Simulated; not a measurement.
**FeSe: levels along high-symmetry lines**

```
CELL_PARAMETERS angstrom
3.77354 0.00000 0.00000
0.00000 3.77354 0.00000
0.00000 0.00000 5.52226
ATOMIC_POSITIONS crystal
Fe 0.00000 0.00000 0.00000
Fe 0.50000 0.50000 0.00000
Se 0.00000 0.50000 0.26526
Se 0.50000 0.00000 0.73474
```

Atoms are numbered in the order listed.

The conventional cell has a = 3.774 Å, b = 3.774 Å, c = 5.522 Å, α = 90.00°, β = 90.00°, γ = 90.00°. Fe (atom 1) is surrounded by 4 Se at 2.39 Å and 4 Fe at 2.67 Å. Around Se (atom 3) lie 4 Fe at 2.39 Å.

The cell comes from COD entry 4002152, which wasn't checked; take it as a given geometry.

The program flagged that states of this open shell with less symmetry than the crystal's exist; other states may lie lower.

All numbers below come from an electronic-structure code, DFT, PBE, all-electron LAPW, scalar-relativistic.

Sampling and basis: a Γ-centred 9×9×6 k mesh, Fermi–Dirac smearing of 0.08 eV, basis error target 0.5 meV/atom, spin-polarised from start moments Fe1 3, Fe2 3 μB, ending with a cell moment of 0.66 μB.

Points in fractions of the reciprocal vectors of this cell: Γ (0, 0, 0), X (0, 0.5, 0), M (0.5, 0.5, 0), Z (0, 0, 0.5), R (0, 0.5, 0.5), A (0.5, 0.5, 0.5). The path joins them by straight lines in the order Γ–X–M–Γ–Z–R–A–Z–X; legs that retrace an earlier one aren't tabulated. Energies are in eV from the Fermi level.

Task: List the spin-up levels at R between -20 and 8 eV.

Result: -13.58 (×2), -5.74 (×2), -3.48 (×2), -3.44 (×2), -1.37 (×2), -1.26 (×2), -0.96 (×2), 1.13 (×2), 1.31 (×2), 4.35 (×2), 7.36 (×2), 7.89 (×2).

Task: List the spin-up levels at A between -20 and 8 eV.

Result: -13.25 (×2), -5.30 (×2), -4.20 (×2), -3.39 (×2), -1.75 (×2), -1.73 (×2), -0.88 (×2), -0.49 (×2), 0.95 (×2), 6.33 (×2), 7.98 (×2).

Task: List the spin-up levels at X between -20 and 8 eV.

Result: -13.60 (×2), -5.09 (×2), -4.14 (×2), -3.47 (×2), -1.36 (×2), -1.28 (×2), -0.89 (×2), 0.48 (×2), 1.20 (×2), 5.99 (×2), 6.77 (×2).

Task: What is the band gap?

Result: none: bands cross the Fermi level, a metal.

The run behind this (4 atoms in its input) took 8.2 min of wall time on one thread (processor not recorded). The program was a development build.
